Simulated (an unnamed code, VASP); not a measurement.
Two plane-wave programs on CuO (Tenorite)

File INCAR:

```
  PREC = Accurate
  ENCUT = 630
  EDIFF = 1E-6
  ISMEAR = -1
  SIGMA = 0.05
  LREAL = F
  LASPH = T
  NELM = 80
  ALGO = Fast
  ISIF = 3
  LWAVE = F
  LCHARG = F
  GGA = PE
  IBRION = 2
  NSW = 40
  EDIFFG = -0.01
```

Contents of KPOINTS:

```
Automatic mesh
0
Gamma
  10 10 5
```

POSCAR

```
CuO
1.0
    2.3446500000     -1.7134000000      0.0000000000
    2.3446500000      1.7134000000      0.0000000000
   -0.8605543552      0.0000000000      5.0594363927
Cu O
2 2
Direct
    0.4968000000      0.0032000000      0.5000000000
    0.0032000000      0.4968000000      0.0000000000
    0.4056000000      0.5714000000      0.7537000000
    0.5714000000      0.4056000000      0.2537000000
```

Contents of input.yaml:

```yaml
crystal:
  lattice:
    - [2.34465, -1.7134, 0.0]
    - [2.34465, 1.7134, 0.0]
    - [-0.8605543552, 0.0, 5.0594363927]
  atoms:
    - { symbol: Cu, position: [0.4968, 0.0032, 0.5] }
    - { symbol: Cu, position: [0.0032, 0.4968, 0.0] }
    - { symbol: O, position: [0.4056, 0.5714, 0.7537] }
    - { symbol: O, position: [0.5714, 0.4056, 0.2537] }
hamiltonian:
  xc: pbe
  pseudopotentials: { kind: paw }
kpoints:
  mp_grid: { grid: [10, 10, 5] }
scf:
  occupations: { method: fermi_dirac, width: 0.05 }
output:
  forces: true
  stress: true
  eigenvalues: true
relax:
  f_tol: 0.01
  max_steps: 40
  cell: { stress_tol: 0.05 }
```

Alike in both runs: task relaxation of cell and atoms; functional PBE; k mesh 10 × 10 × 5; occupations fermi-dirac, width 0.05 eV; no spin polarisation.

```csv
,VASP,unnamed code
version,VASP 6.6.1,unnamed code
potentials or method,"VASP PAW PBE potentials, release 64 (Cu_GW, O_GW)",unnamed-code PAW
plane-wave cutoff (eV),630,420
valence electrons in the cell,34,50
```

The unnamed code gave:

```
gap on the k mesh at the Fermi level, each at its own relaxed structure (eV) : none
relaxed volume (Å³/atom)                                                     : 11.20
relaxed cell length with the largest relative difference (Å)                 : 2.950
energy change over the relaxation (meV/atom)                                 : -64
```

Question: Which values does VASP return?

Answer: gap on the k mesh at the Fermi level, each at its own relaxed structure (eV): none; relaxed volume (Å³/atom): 11.13; relaxed cell length with the largest relative difference (Å): 2.942; energy change over the relaxation (meV/atom): -53.

A gap of «none» marks a metal or a gap that the smearing closes. The two sets of potentials don't hold the same shells in valence.

Caveats: the run has no spin polarisation; semilocal functionals often make such compounds metallic where correlation or magnetic order opens a gap, which also shifts bond lengths; the plane-wave basis is chosen anew once the cell has moved, so the energies of steps on either side of that aren't comparable (unnamed code); the pressure holds a Pulay correction of +0.6 GPa for the finite cutoff (unnamed code). With open d or f shells a metallic result of PBE can be an artefact of self-interaction; +U or a hybrid may open a gap. Zero-point motion and thermal expansion aren't in these numbers.

Time and hardware:

|  | VASP | unnamed code |
| --- | --- | --- |
| wall time | not given | 137 s |
| run on | 1 core | 2 threads |
| processor | Intel Xeon 6975P-C (Granite Rapids) | Intel Xeon Platinum 8559C (Emerald Rapids) |
| launch command | `mpirun -np 1 vasp_std > vasp.out` | `dft run input.yaml --threads 2 --pin off --max-ram 5632MiB --backend cpu --events-out ev --progress --plain --runs-dir out` |

Each run was timed once on a shared host, so it is rough. The unnamed code's time covers its whole relaxation, of 22 steps. The unnamed code was a development build. These times show the scale of the cost.
